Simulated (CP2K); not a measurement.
The system is TiH2.

```
CELL_PARAMETERS angstrom
3.10636 0.00000 0.00000
-0.17570 3.10138 0.00000
-1.46533 -1.55069 2.25779
ATOMIC_POSITIONS crystal
Ti 0.00000 0.00000 0.00000
H 0.25000 0.75000 0.50000
H 0.75000 0.25000 0.50000
```

```yaml
Program: CP2K 2026.2
Task: single point
Functional: PBE
Potentials_or_basis: POTENTIAL_UZH Ti GTH-PBE-q12, H GTH-PBE-q1; TZVP-MOLOPT-PBE-GTH basis
Density_cutoff: 7483 eV
k_mesh: 12 × 12 × 12
Occupations: fermi-dirac, width 0.05 eV
Spin: no spin polarisation
```

On this cell: pressure -0.6 GPa; largest force under 0.003 eV/Å; band gap on the k mesh none (metal or under the smearing width).

The same run follows on a disturbed copy (atoms moved at random, drawn with an rms of 0.05 Å):

```
Ti H
1.0
     3.10636    0.00000    0.00000
    -0.17570    3.10138    0.00000
    -1.46533   -1.55069    2.25779
Ti H
1 2
Direct
  0.00394 0.00030 0.98696
  0.26532 0.75788 0.50513
  0.75114 0.25632 0.50780
```

Task: What changes?

Result: The energy (extrapolated to zero smearing) moves by +4.4 meV/atom; pressure -0.4 GPa; largest force 0.386 eV/Å; band gap on the k mesh none (metal or under the smearing width).

Forces in eV/Å, atoms in the order of the input:
```
Ti  -0.114 -0.092  0.357
H   -0.082  0.003 -0.167
H    0.196  0.089 -0.190
```

Stress tensor (GPa, compression positive):
```
-0.50 -0.18  1.16
-0.18 -0.33 -0.27
 1.16 -0.27 -0.29
```

Caveats: the basis of atomic orbitals isn't converged, which shifts pressures, moduli and gaps.

Cost: of two timed runs behind this (PBE single point; inputs of 3 atoms), the shorter took 2.7 min of wall time and the longer 4.4 min, on one thread of Arm Neoverse V1. Launch command: `OMP_NUM_THREADS=1 cp2k.psmp -i tih2_scf.inp -o tih2_scf.out`. The hosts were shared, so the times are rough.
